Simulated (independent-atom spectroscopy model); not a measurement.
Simulated survey. Each area is atoms × Dirac-Hartree-Slater cross section × dipole angular factor (unpolarised light) × TPP-2M mean free path, with flat transmission and tabulated elemental binding energies, so there are no chemical shifts. The TPP-2M gap parameter is set to 0, which shortens the paths if the solid is an insulator. Listed are full shells bound by more than 14 eV, with kinetic energy above 150 eV and area above 1 % of the strongest (a doublet is listed only if both partners pass the cuts on binding and kinetic energy, and then whole if its stronger partner passes 1 %); Auger lines and the 2s levels of N, O and F are left out, and shallow levels are bands in real solids. Conditions: photon energy 1486.7 eV, 60° between source and analyser; density 4.407 g/cm³.

Task: Every element of the compound shows at least one peak. Which elements are present, and in what ratio?

```
binding energy (eV)  relative intensity
               18.0                 5.3
               73.5                11.5
               94.6                 4.6
              117.8               100.0
              122.2                78.4
              136.0                 4.7
              200.0                37.6
              202.0                19.2
              270.0                42.8
              385.0                93.6
              405.7                62.5
              609.5                39.4
              720.5                12.2
              846.2                10.2
```

In this model the signal per atom, relative to the largest, is 0.143 for the peak at 270.0, 1.00 for the peak at 117.8.

Result: TlCl₃. Assignments: 18.0 Cl 3s, 73.5 Tl 5p3/2, 94.6 Tl 5p1/2, 117.8 Tl 4f7/2, 122.2 Tl 4f5/2, 136.0 Tl 5s, 200.0 Cl 2p3/2, 202.0 Cl 2p1/2, 270.0 Cl 2s, 385.0 Tl 4d5/2, 405.7 Tl 4d3/2, 609.5 Tl 4p3/2, 720.5 Tl 4p1/2, 846.2 Tl 4s. Intensity over signal per atom gives Cl 42.8/0.143 ≈ 300, Tl 100.0/1.00 ≈ 100, in the ratio 3 : 1.
